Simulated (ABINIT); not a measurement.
A run of ABINIT 10.8.3 (patched build):

run.abi

```
# Pseudopotentials
pp_dirpath "./"
pseudos "Br.GGA_PBE-JTH.xml, Li.GGA_PBE-JTH.xml"

# Structure
acell 3*1.0
rprim
     0.0000000000     5.1979751647     5.1979751647
     5.1979751647     0.0000000000     5.1979751647
     5.1979751647     5.1979751647     0.0000000000
ntypat 2
znucl 35 3
natom 2
typat 1 2
xred
     0.4808580000     0.5111240000     0.5088190000
     0.0186030000    -0.0068530000    -0.0010860000
chkprim 0
chksymtnons 0
tolsym 1.0e-6

# Plane-wave basis
ecut 15.0
pawecutdg 30.0

# k points
kptopt 1
ngkpt 8 8 8
nshiftk 1
shiftk 0.0 0.0 0.0

# Exchange and correlation
ixc 11

# Bands and occupations
nband 9
occopt 3
tsmear 0.05 eV

# SCF cycle
nstep 100
tolvrs 1.0e-9

# Output
iomode 3
prtwf 0
prtden 0
prteig 0
prtebands 0
enunit 1
```

Potentials or basis: JTH PAW PBE v2.0.

The run is started by

```console
$ abinit run.abi > log 2>&1
```

Hardware: 1 thread of Intel(R) Xeon(R) Platinum 8559C (Emerald Rapids), on a shared host.

How long does it take, and how much memory?

It took 33 s on 1 thread of Intel(R) Xeon(R) Platinum 8559C (Emerald Rapids), with other jobs on the host, peak memory 0.14 GiB. Counts: scf iterations 9, mpi ranks 1, k points 260, bands 9, plane waves 799.
